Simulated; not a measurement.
# CuRhO2: magnetic order and moments

The task, for CuRhO2: make a base run at the listed cell, then find which magnetic order is lowest, then follow the energy without spin against volume.

Method: DFT PBE, scalar-relativistic, plane waves, PAW.

### 1 Starting point

Symmetry: R-3m, No. 166, trigonal system. Conventional cell: a = 3.075 Å, b = 3.075 Å, c = 17.165 Å, α = 90.00°, β = 90.00°, γ = 120.00°. Around Cu (site symmetry -3m) lie 2 O at 1.91 Å. Rh (site symmetry -3m) is surrounded by 6 O at 2.02 Å. O (site symmetry 3m) is surrounded by 1 Cu at 1.91 Å and 3 Rh at 2.02 Å.

As a file:

```xyz
4
Lattice="1.5375 0.8877 5.7217 -1.5375 0.8877 5.7217 0.0000 -1.7754 5.7217" Properties=species:S:1:pos:R:3 pbc="T T T"
Cu    0.0000    0.0000    0.0000
Rh    0.0000    0.0000    8.5825
O     0.0000    0.0000    1.9053
O     0.0000    0.0000   15.2597
```

The structure comes from the Crystallography Open Database; it is used as listed.

### 2 Probe: one point at the start

input.yaml reads:

```yaml
crystal:
  lattice:
    - [1.5375004078, 0.8876762743, 5.72167]
    - [-1.5375004078, 0.8876762743, 5.72167]
    - [0.0, -1.7753525486, 5.72167]
  atoms:
    - { symbol: Cu, position: [0.0, 0.0, 0.0], spin: 1.0 }
    - { symbol: Rh, position: [0.5, 0.5, 0.5], spin: 1.0 }
    - { symbol: O, position: [0.111, 0.111, 0.111] }
    - { symbol: O, position: [0.889, 0.889, 0.889] }
basis:
  ecutwfc: 420
kpoints:
  mp_grid: { grid: [6, 6, 6] }
hamiltonian:
  xc: pbe
scf:
  occupations: { method: gaussian, width: 0.1 }
output:
  forces: true
  stress: true
  eigenvalues: true
  populations: true
magnetization:
  spin_polarized: true
```

On the command line:

```
> dft run input.yaml --threads 1 --pin off --max-ram 2560MiB --backend cpu --events-out ev --progress --plain --runs-dir out
```

Log, cut to the lines that bear on the results:

```text
Warning: RAYON_NUM_THREADS=1 ignored (pool sized by the plan → 1); use --threads N
[...]
Pseudopotentials: kind: paw
Pseudopotential: Cu, paw, valence charge 19, recommended cutoff 420 eV (normal), Cu.paw
Pseudopotential: Rh, paw, valence charge 17, recommended cutoff 420 eV (normal), Rh.paw
Pseudopotential: O, paw, valence charge 6, recommended cutoff 420 eV (normal), O.paw
Functional definition: PBE
[...]
Crystal: 4 atoms, lattice volume = 46.854 Å³
Basis set: ecut = 420 eV, 919 PW (Γ), FFT grids on a1−a3, a2−a3, a3, exchange–correlation on 48×48×90 points (8 copies of the dense FFT grid, shifted against one another)
Bands: 30, of which v1, the nominal top of the filled ones, is band 24 counted from 1 (23 counted from 0)
Symmetry: 12 space group operations
Space group: R-3m (ITA 166), of the structure as read, at distance tolerance 3.6e-5 Å
[...]
WARN: the starting moments were not kept: the SCF closed with an absolute magnetisation of 8.4e-7 μB, where they sum to 2 μB in size (2 sites). That is at most 0.1 of that sum. Measured as dr2_m measures the in/out step, that magnetisation stands 4.8e-13 eV from none, at or under the [...]
Free energy (F): -14160.348001 eV
[...]
E sigma→0 (E₀):  -14160.348001 eV
Fermi energy:    12.920906 eV
[...]
--- Forces (eV/Å), atoms counted from 1 ---
  atom   1  Cu    -0.00000000    -0.00000000     0.00000000
  atom   2  Rh    -0.00000000     0.00000000     0.00000000
  atom   3  O     -0.00000000     0.00000000    -1.49733509
  atom   4  O      0.00000000    -0.00000000     1.49733509
[...]
--- Stress (GPa, compression-positive) ---
        9.685776      -0.000000       0.000000
       -0.000000       9.685776       0.000000
        0.000000       0.000000       0.802084
  P = ⅓ Tr σ = 6.7245 GPa (67.245 kbar)
--- Band table (eV; the first three rows and the last of 64) ---
[...]
--- Löwdin populations: 4 sites ---
  site symbol       q [e]    m [muB]
     0     Cu     18.4553     0.0000
     1     Rh     15.9880     0.0000
     2      O      6.6975    -0.0000
     3      O      6.6975    -0.0000
  spilling = 0.003370 (of n_electrons = 48.000000)
```

Run time: 9.2 s. Hardware: 1 thread of Arm Neoverse V2, shared host; peak memory 0.38 GiB.

Per atom:

```tsv
atom	Löwdin electrons
Cu1	18.46
Rh2	15.99
O3	6.70
O4	6.70
```

The Löwdin counts miss 0.16 of the 48 electrons, which the atomic orbitals do not span, so they are no charges.

Read-out: pressure 6.7 GPa, largest force 1.50 eV/Å, gap on this mesh 0.78 eV. By this gap the next run takes a mesh of 12×12×12 and a smearing of 0.02 eV.

### 3 The base run

input.yaml reads:

```yaml
crystal:
  lattice:
    - [1.5375004078, 0.8876762743, 5.72167]
    - [-1.5375004078, 0.8876762743, 5.72167]
    - [0.0, -1.7753525486, 5.72167]
  atoms:
    - { symbol: Cu, position: [0.0, 0.0, 0.0] }
    - { symbol: Rh, position: [0.5, 0.5, 0.5] }
    - { symbol: O, position: [0.111, 0.111, 0.111] }
    - { symbol: O, position: [0.889, 0.889, 0.889] }
basis:
  ecutwfc: 420
kpoints:
  mp_grid: { grid: [12, 12, 12] }
hamiltonian:
  xc: pbe
scf:
  occupations: { method: gaussian, width: 0.02 }
output:
  forces: true
  stress: true
  eigenvalues: true
  populations: true
```

On the command line:

```
> dft run input.yaml --threads 1 --pin off --max-ram 2560MiB --backend cpu --events-out ev --progress --plain --runs-dir out
```

Log, cut to the lines that bear on the results:

```text
Warning: RAYON_NUM_THREADS=1 ignored (pool sized by the plan → 1); use --threads N
[...]
[... 5 set-up lines as earlier in the session ...]
[...]
Crystal: 4 atoms, lattice volume = 46.854 Å³
[...]
  atom   4  O      0.00000000    -0.00000000     1.49525604
[...]
--- Stress (GPa, compression-positive) ---
        9.678997       0.000000       0.000000
        0.000000       9.678997       0.000000
        0.000000      -0.000000       0.802419
  P = ⅓ Tr σ = 6.7201 GPa (67.201 kbar)
--- Band table (eV; the first three rows and the last of 189) ---
[...]
--- Löwdin populations: 4 sites ---
  site symbol       q [e]
     0     Cu     18.4556
     1     Rh     15.9880
     2      O      6.6974
     3      O      6.6974
  spilling = 0.003369 (of n_electrons = 48.000000)
```

Wall time 12 s (1 thread of Arm Neoverse V2, shared host); peak memory 0.46 GiB.

Per atom:

```tsv
atom	Löwdin electrons
Cu1	18.46
Rh2	15.99
O3	6.70
O4	6.70
```

The Löwdin counts miss 0.16 of the 48 electrons, which the atomic orbitals do not span, so they are no charges.

Result: -3540.0870 eV/atom at zero smearing, pressure 6.72 GPa, largest force 1.495 eV/Å and a gap of 0.73 eV on the mesh.

### 4 Magnetic start: large parallel starting moments

Changes to input.yaml since step 3:

```diff
@@ -6,4 +6,4 @@
   atoms:
-    - { symbol: Cu, position: [0.0, 0.0, 0.0] }
-    - { symbol: Rh, position: [0.5, 0.5, 0.5] }
+    - { symbol: Cu, position: [0.0, 0.0, 0.0], spin: 2.5 }
+    - { symbol: Rh, position: [0.5, 0.5, 0.5], spin: 2.5 }
     - { symbol: O, position: [0.111, 0.111, 0.111] }
@@ -23 +23,7 @@
   populations: true
+  write_density: true
+  write_potential: true
+  elf: true
+  volumetric_format: npy
+magnetization:
+  spin_polarized: true
```

On the command line:

```
> dft run input.yaml --threads 1 --pin off --max-ram 2560MiB --backend cpu --events-out ev --progress --plain --runs-dir out
```

Log:

```text
Warning: where an SCF of this run starts from atoms to list the orders of its open shells, Cu (site 0, from 0) starts with 1.00 μB on its 4s shell, in the place of the 2.50 μB that the deck gives it: its open shells can hold no more by Hund's first rule. To start from spheres of the given moment, type scf.initial_density.shell_occupations: []
Warning: RAYON_NUM_THREADS=1 ignored (pool sized by the plan → 1); use --threads N
basis.fft_grid_basis auto: the FFT boxes are laid along the combinations [[1, -1, 0], [0, 1, 0], [0, -1, 1]] of the cell's own vectors, 3.075, 5.991 and 3.075 Å long. The dense box has 24×45×24 points. Along the cell's own vectors, as sized, it would have 45×45×45, 3.52 times as many. Of the 12 symmetry operations that the crystal satisfies within crystal.symmetry.tolerance (time reversal apart; of a slab, those that keep its plane) the dense box along the cell's own vectors carries 12, and the one as laid loses 8 of those. basis.fft_grid_basis: typed keeps the cell's own vectors: state it where this run's energies or levels are differenced outside the engine with another run's, or held beside a run that keeps those vectors. Those combinations have planes normal to reciprocal vector 3, as the cell's own vectors have. Each planar average written beside output.write_density, output.write_potential has a row for each plane of the box: 24. The volumetric files lie along those combinations, not along the cell's own vectors: a cube or XSF file states them, and fields.json those of NumPy files.
Engine: dft, aarch64-unknown-linux-gnu
[... 5 set-up lines as earlier in the session ...]
  parameter kappa = 0.804
  parameter beta = 0.06672455060314922
  exchange = pbe_x(kappa = kappa, mu = beta*pi^2/3)
  correlation = pbe_c(beta = beta)
Crystal: 4 atoms, lattice volume = 46.854 Å³
Basis set: ecut = 420 eV, 919 PW (Γ), FFT grids on a1−a2, a2, −a2+a3, exchange–correlation on 48×90×48 points (8 copies of the dense FFT grid, shifted against one another)
Bands: 32, of which v1, the nominal top of the filled ones, is band 24 counted from 1 (23 counted from 0)
[... 2 set-up lines as earlier in the session ...]
Magnetic group: BNS 166.97 (UNI 1327), of the structure as read, at distance tolerance 3.6e-5 Å
k-points: 189 of 1728
Non-local potential: Cu, projectors of the file, l = 0: 3, l = 1: 2, l = 2: 3, l = 3: 1
Non-local potential: Rh, projectors of the file, l = 0: 3, l = 1: 2, l = 2: 2, l = 3: 1
Non-local potential: O, projectors of the file, l = 0: 2, l = 1: 2, l = 2: 1
PAW form: soft (Blöchl's): semilocal exchange-correlation on the pseudo side does not see the compensation charge
PAW one-centre angular grid: Cu, 590 points (default); XC on 64 Gauss nodes
PAW one-centre angular grid: Rh, 590 points (default); XC on 64 Gauss nodes
PAW one-centre angular grid: O, 110 points (default); XC on 64 Gauss nodes
Initial density: superposition of atomic densities (chi_scale 0.1, normalization cell, long waves kept (reshape's long-wave potential 0.57 eV rms))
Starting moments: Σ|m| = 5 μB on 2 of 4 sites
Initial wavefunctions: pseudopotential atomic-orbital guess
Functional: x = pbe(κ = 0.804, μ = 0.2195149727645171), c = pbe(β = 0.06672455060314922)
SCF iter   1: F=—  HF=-14161.719108 eV  |F-HF|=—  |Δ(HF+E_count)|=         —  Δρ=1.09e-1 (↑1.09e-1 ↓7.91e-2)  dr2=1.30e1  dr2_m=1.61e0  M=0.377 μB ∫|m|=0.539 μB  β_m=0.30  ethr=3.10e-3  ⟨swp⟩=5.7  Hψ=46245  notcnv=0
Mixer restart at iter 1: flushing history
preconditioner: auto → Kerker (q_TF=auto, 2.739 Å⁻¹)  [metal: Δε(μ)=0.003 eV  Ē_g=13.197 eV  σ=0.020 eV  W_gap=0.07  n_scr=16 (ndim 8)  ℏωp=30.7 eV  f_vac=0.006  D(μ)=3.17/eV (n_scr^D=36)]
spin=Collinear: Kerker preconditioning applied to the charge; magnetization (m = ρ↑ − ρ↓) channel mixes plain (no charge-response kernel on spin).
SCF iter   2: F=—  HF=-14160.848972 eV  |F-HF|=—  |Δ(HF+E_count)|=   8.70e-1  Δρ=7.50e-2 (↑7.50e-2 ↓5.76e-2)  dr2=4.28e0  dr2_m=1.02e0  M=0.087 μB ∫|m|=0.353 μB  β_m=0.44  ethr=3.10e-3  ⟨swp⟩=2.0  Hψ=20706  notcnv=0  defer=1177
SCF iter   3: F=—  HF=-14160.641865 eV  |F-HF|=—  |Δ(HF+E_count)|=   2.07e-1  Δρ=3.49e-2 (↑3.49e-2 ↓3.00e-2)  dr2=2.04e0  dr2_m=1.56e-1  M=0.003 μB ∫|m|=0.207 μB  β_m=0.44  ethr=3.10e-3  ⟨swp⟩=2.0  Hψ=20635  notcnv=0  defer=1214
SCF iter   4: F=—  HF=-14160.375561 eV  |F-HF|=—  |Δ(HF+E_count)|=   2.66e-1  Δρ=1.63e-2 (↑1.35e-2 ↓1.63e-2)  dr2=3.85e-1  dr2_m=1.62e-2  M=0.000 μB ∫|m|=0.080 μB  β_m=0.72  ethr=3.10e-3  ⟨swp⟩=2.0  Hψ=16959  notcnv=0  defer=1218
SCF iter   5: F=—  HF=-14160.368779 eV  |F-HF|=—  |Δ(HF+E_count)|=   6.78e-3  Δρ=5.52e-3 (↑4.49e-3 ↓5.52e-3)  dr2=1.29e-1  dr2_m=2.09e-3  M=0.000 μB ∫|m|=0.038 μB  β_m=0.86  ethr=8.01e-4  ⟨swp⟩=2.1  Hψ=16965  notcnv=0  defer=1232
SCF iter   6: F=—  HF=-14160.355015 eV  |F-HF|=—  |Δ(HF+E_count)|=   1.38e-2  Δρ=2.83e-3 (↑2.73e-3 ↓2.83e-3)  dr2=3.39e-2  dr2_m=9.98e-4  M=0.000 μB ∫|m|=0.009 μB  β_m=0.93  ethr=2.68e-4  ⟨swp⟩=2.0  Hψ=13888  notcnv=0  defer=1232
SCF iter   7: F=—  HF=-14160.349942 eV  |F-HF|=—  |Δ(HF+E_count)|=   5.07e-3  Δρ=2.26e-3 (↑1.42e-3 ↓2.26e-3)  dr2=9.98e-3  dr2_m=6.83e-4  M=0.000 μB ∫|m|=0.005 μB  β_m=0.88  ethr=7.06e-5  ⟨swp⟩=2.0  Hψ=13888  notcnv=0  defer=1232
SCF iter   8: F=—  HF=-14160.348777 eV  |F-HF|=—  |Δ(HF+E_count)|=   1.16e-3  Δρ=1.94e-3 (↑1.39e-3 ↓1.94e-3)  dr2=3.34e-3  dr2_m=3.00e-4  M=0.000 μB ∫|m|=0.004 μB  β_m=0.94  ethr=2.08e-5  ⟨swp⟩=2.1  Hψ=15788  notcnv=0  defer=1222
SCF iter   9: F=—  HF=-14160.348369 eV  |F-HF|=—  |Δ(HF+E_count)|=   4.08e-4  Δρ=6.68e-4 (↑4.03e-4 ↓6.68e-4)  dr2=5.27e-4  dr2_m=6.15e-5  M=0.000 μB ∫|m|=0.003 μB  β_m=0.97  ethr=6.95e-6  ⟨swp⟩=1.3  Hψ=13269  notcnv=0  defer=1219
SCF iter  10: F=—  HF=-14160.348317 eV  |F-HF|=—  |Δ(HF+E_count)|=   5.27e-5  Δρ=2.76e-4 (↑2.21e-4 ↓2.76e-4)  dr2=8.82e-5  dr2_m=6.18e-7  M=0.000 μB ∫|m|=0.001 μB  β_m=0.96  ethr=1.10e-6  ⟨swp⟩=2.0  Hψ=16059  notcnv=0  defer=1219
SCF iter  11: F=—  HF=-14160.348119 eV  |F-HF|=—  |Δ(HF+E_count)|=   1.98e-4  Δρ=7.51e-5 (↑7.51e-5 ↓5.16e-5)  dr2=5.21e-6  dr2_m=1.67e-7  M=0.000 μB ∫|m|=0.000 μB  β_m=0.98  ethr=1.84e-7  ⟨swp⟩=2.3  Hψ=17417  notcnv=0  defer=1219
SCF iter  12: F=—  HF=-14160.348120 eV  |F-HF|=—  |Δ(HF+E_count)|=   1.72e-6  Δρ=1.80e-5 (↑1.80e-5 ↓1.46e-5)  dr2=4.65e-7  dr2_m=6.68e-9  M=0.000 μB ∫|m|=0.000 μB  β_m=0.99  ethr=1.09e-8  ⟨swp⟩=2.1  Hψ=16749  notcnv=0  defer=1219
SCF iter  13: F=—  HF=-14160.348121 eV  |F-HF|=—  |Δ(HF+E_count)|=   4.56e-7  Δρ=6.26e-6 (↑6.26e-6 ↓6.00e-6)  dr2=7.00e-8  dr2_m=3.67e-11  M=0.000 μB ∫|m|=0.000 μB  β_m=1.00  ethr=9.68e-10  ⟨swp⟩=2.3  Hψ=18414  notcnv=0  defer=1219
SCF iter  14: F=—  HF=-14160.348121 eV  |F-HF|=—  |Δ(HF+E_count)|=   5.11e-8  Δρ=1.82e-6 (↑1.82e-6 ↓1.67e-6)  dr2=3.74e-9  dr2_m=1.24e-10  M=0.000 μB ∫|m|=0.000 μB  β_m=1.00  ethr=1.46e-10  ⟨swp⟩=11.0  Hψ=81880  notcnv=0
SCF iter  15: F=-14160.348121 eV  HF=-14160.348121 eV  |F-HF|=4.37e-10  |Δ(HF+E_count)|=   3.78e-9  Δρ=8.51e-7 (↑7.14e-7 ↓8.51e-7)  dr2=1.30e-9  dr2_m=1.11e-11  M=0.000 μB ∫|m|=0.000 μB  ethr=7.80e-12  ⟨swp⟩=6.0  Hψ=55286  notcnv=0
SCF 1 converged in 15 iterations: F = -14160.348121 eV  dr2 = 1.30e-9
WARN: the starting moments were not kept: the SCF closed with an absolute magnetisation of 2.4e-6 μB, where they sum to 5 μB in size (2 sites). That is at most 0.1 of that sum. Measured as dr2_m measures the in/out step, that magnetisation stands 3.9e-12 eV from none, at or under the dr2_threshold of 1.0e-7 eV: it is no larger than a step whose dr2_m would equal this threshold. The system may hold no moment; this SCF shows only that its start led to no more than that. To try another start: raise the starting moments (crystal.atoms[].spin, magnetization.per_species, magnetization.initial_magnetization, or on a non-collinear deck that types none of these the spinor_matrix: blocks that start its atoms; where the total moment is fixed, keep their sum and leave initial_magnetization as it is; typed ones take the place of any that the run laid by itself, positive ones on a crystal's lanthanoids without a Hubbard term where scf.initial_density.shell_occupations: [] is typed) or, if the notice of its spin-set hold's release reads "site moments contracting" or "site moments show no strong build", lengthen the hold (scf.mixing.spin_hold: { on: { confirm: 4 } }). Each may lead to a state that holds a moment. A second SCF, from the converged charge density, with the starting moments and any scf.initial_density.shell_occupations laid on it anew, would have followed, and was not run: the deck does not ask for one (magnetization.retry_lost_moments is false, the default). To let it run, set magnetization.retry_lost_moments: true and run the deck again, where that key's refused combinations let it; where memory then withholds it, that run's warning says so.
SCF converged after 15 iterations
Magnetization: 0.0000 μB (24.0000 up, 24.0000 down)
Absolute magnetization: 0.0000 μB (∫|ρ↑−ρ↓|, with the PAW one-centre terms)
Spin contamination: 0.0000 ħ² per cell (⟨S²⟩ above its minimum at these occupations)
Per-site moments (μB) at R_I (Å): [(-9.251840194822455e-7, 0.7859428953749997), (-1.0793161859157142e-7, 0.8316651688705994), (1.2003693996292558e-7, 0.7859428953750001), (1.2003694008511863e-7, 0.7859428953749997)]
Free energy (F): -14160.348121 eV
Harris-Foulkes:  -14160.348121 eV  (|F-HF|=4.37e-10)
Internal energy: -14160.348121 eV  (E = F + TS)
E sigma→0 (E₀):  -14160.348121 eV
Fermi energy:    12.903054 eV
--- Per-component energies (eV) ---
  E_band       = -645.054629
  E_kinetic    = 1222.181886
  E_local      = -7498.796309  (includes V_loc(G=0)·N_el)
  E_nonlocal   = 847.778550
  E_hartree    = 3081.768541
  E_xc         = -455.564108
  E_vxc        = -577.883217  (∫ρ·V_xc dr)
  E_paw        = -5570.366722  (= ΣΔE_a)
  E_vpaw       = -801.881472  (= ΣTr[D̂ρ^β])
  E_aug_tail   = 0.006385  (compensation charges beyond the density's cutoff)
  E_ewald      = -5787.356345
  E_smearing   = -0.000000  (= −TS)
  E_closure    = -0.000000  (closes the sum)
  Σ components = -14160.348121   (vs F -14160.348121, Δ=0.00e0)
--- Forces (eV/Å), atoms counted from 1 ---
  atom   1  Cu     0.00000000     0.00000000    -0.00000000
  atom   2  Rh    -0.00000000     0.00000000    -0.00000000
  atom   3  O     -0.00000000     0.00000000    -1.49522369
  atom   4  O      0.00000000    -0.00000000     1.49522369
  max |Σ_I F_I| component: 5.26e-30 eV/Å
--- Stress (GPa, compression-positive) ---
        9.678807       0.000000       0.000000
        0.000000       9.678807      -0.000000
        0.000000       0.000000       0.801807
  P = ⅓ Tr σ = 6.7198 GPa (67.198 kbar)
--- Band table (eV; the first three rows and the last of 378) ---
  k-point 0 ↑: bands = ["-99.3293", "-66.1322", "-56.8788", "-56.6342", "-56.6342", "-34.0646", "-34.0646", "-33.8911", "-7.8279", "-6.2104", "4.2999", "5.3782", "5.3782", "8.3629", "8.9669", "9.3541", "9.3541", "10.4933", "10.4933", "10.6675", "10.6675", "10.9500", "10.9500", "11.9166", "14.3383", "15.7664", "15.7664", "19.1049", "20.8622", "24.7140", "28.9622", "28.9622"]
  k-point 1 ↑: bands = ["-99.3292", "-66.1312", "-56.8788", "-56.6347", "-56.6343", "-34.0770", "-34.0674", "-33.8890", "-7.7583", "-6.2455", "4.4010", "5.3460", "5.4504", "8.4486", "8.6888", "9.1027", "9.3284", "10.5373", "10.5725", "10.6654", "10.6820", "11.0641", "11.1506", "11.9329", "14.4222", "15.5268", "15.7013", "19.3988", "21.0270", "24.9687", "27.3901", "28.1786"]
  k-point 2 ↑: bands = ["-99.3292", "-66.1285", "-56.8787", "-56.6360", "-56.6346", "-34.1108", "-34.0749", "-33.8833", "-7.5657", "-6.3395", "4.6860", "5.3057", "5.6472", "7.8041", "8.6566", "8.7635", "9.5139", "10.5315", "10.6428", "10.6566", "10.7328", "11.2887", "11.5667", "11.9848", "14.5528", "15.0938", "15.5439", "20.0534", "21.4911", "24.7680", "25.8297", "26.9714"]
  k-point 188 ↓: bands = ["-99.3293", "-66.1322", "-56.8789", "-56.6341", "-56.6341", "-34.0646", "-34.0646", "-33.8911", "-7.7326", "-6.3578", "5.1748", "5.4260", "5.4260", "6.7822", "8.9355", "8.9355", "9.0910", "10.5868", "10.5868", "10.7658", "10.7658", "11.2934", "11.2934", "12.5398", "15.1847", "15.5614", "15.5614", "17.5257", "21.3325", "25.4924", "28.8033", "28.8033"]
--- Löwdin populations: 4 sites ---
  site symbol       q [e]    m [muB]
     0     Cu     18.4556    -0.0000
     1     Rh     15.9880    -0.0000
     2      O      6.6974     0.0000
     3      O      6.6974     0.0000
  spilling = 0.003369 (of n_electrons = 48.000000)
```

It took 46 s on 1 thread of Arm Neoverse V2, shared host; peak memory 0.64 GiB.

Site by site:

```tsv
atom	Löwdin electrons
Cu1	18.46
Rh2	15.99
O3	6.70
O4	6.70
```

The Löwdin counts miss 0.16 of the 48 electrons, which the atomic orbitals do not span, so they are no charges.

The maps below are laid out on this run's own conventional cell (a, b, c = 3.075, 3.075, 17.165 Å).

Density in a lattice plane of the grid's cell (edges 3.08 and 17.17 Å, at 0.000 of the third edge), which holds Cu and Rh and O.

Ten even steps from ' ' (0.03 e/Å³) to '@' (70.19 e/Å³):
```
            
            
            
            
            
            
            
            
            
::..      ..
            
            
            
            
            
            
            
            
            
@@..      ..
```
Columns run along the first of these edges and rows up along the second, over one cell in 6 and 20 even steps from the bottom left corner. Atoms in the plane (fractional): Cu at (0.00, 0.00), Rh at (0.00, 0.50), O at (0.00, 0.11), O at (0.00, 0.89).

ELF in the same plane.

Values, 12 rows by 6 columns:
```
0.80 0.77 0.24 0.05 0.24 0.77
0.35 0.19 0.20 0.37 0.20 0.19
0.01 0.04 0.23 0.41 0.23 0.04
0.14 0.16 0.18 0.20 0.18 0.16
0.17 0.10 0.23 0.41 0.23 0.10
0.77 0.73 0.22 0.07 0.22 0.73
0.17 0.10 0.23 0.41 0.23 0.10
0.14 0.16 0.18 0.20 0.18 0.16
0.01 0.04 0.23 0.41 0.23 0.04
0.35 0.19 0.20 0.37 0.20 0.19
0.80 0.77 0.24 0.05 0.24 0.77
0.93 0.37 0.19 0.14 0.19 0.37
```
Columns run along the first of these edges and rows up along the second, over one cell in 6 and 12 even steps from the bottom left corner. Atoms in the plane (fractional): Cu at (0.00, 0.00), Rh at (0.00, 0.50), O at (0.00, 0.11), O at (0.00, 0.89).

Both are smooth fields of the valence electrons: close to the nuclei they are not physical.

Maxima of ELF outside the ion cores: 0.86 in the shell around O, 0.6 Å from O; 0.85 on the O–Cu line, 0.6 Å from O; 0.84 on the O–Rh line, 0.7 Å from O.

This run gives -3540.0870 eV/atom at zero smearing, pressure 6.72 GPa, largest force 1.495 eV/Å and a gap of 0.73 eV on the mesh. The moments have vanished. The log warns that the starting moments were lost.

(Part 1 of 2 ends here.)
